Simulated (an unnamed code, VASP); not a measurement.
GaP in VASP and in the unnamed code

```
Ga P
1.0
     3.84172    0.00000    0.00000
    -1.92086    3.32703    0.00000
     0.00000    0.00000    6.33293
Ga P
2 2
Cartesian
  0.0000 2.2180 0.0003
  1.9209 1.1090 3.1668
  0.0000 2.2180 2.3682
  1.9209 1.1090 5.5346
```

Measurements of this composition are mostly on another form, of space group No. 216.

Alike in both runs: task single point; functional PBE; k mesh 8 × 8 × 4; occupations gaussian, width 0.028 eV; no spin polarisation.

|  | VASP | unnamed code |
| --- | --- | --- |
| version | VASP 6.6.1 | unnamed code |
| potentials or method | VASP PAW PBE potentials, release 64 (Ga_d, P) | unnamed-code PAW |
| plane-wave cutoff (eV) | 520 | 420 |
| valence electrons in the cell | 36 | 36 |

|  | VASP | unnamed code | unnamed code less VASP |
| --- | --- | --- | --- |
| gap on the k mesh at the Fermi level (eV) | 1.37 | 1.37 | +0.001 |
| least direct gap on the mesh (eV) | 1.37 | 1.37 | +0.001 |
| pressure (GPa) | 2.5 | 2.5 | 0.00 |

The functional is the same, so the differences come from potentials, cutoffs and numerics.

A k mesh can miss the band edges.

Run times:

- unnamed code: 3.2 s of wall time on 2 threads of an Intel Xeon at 2.7 GHz, started by `dft run input.yaml --threads 2 --pin off --max-ram 5632MiB --backend cpu --events-out ev --progress --plain --runs-dir out`.

Each run was timed once on a host shared with other jobs, which can slow it. A time includes anything else that the run computed. The unnamed code was a development build. These times show the scale of the cost.
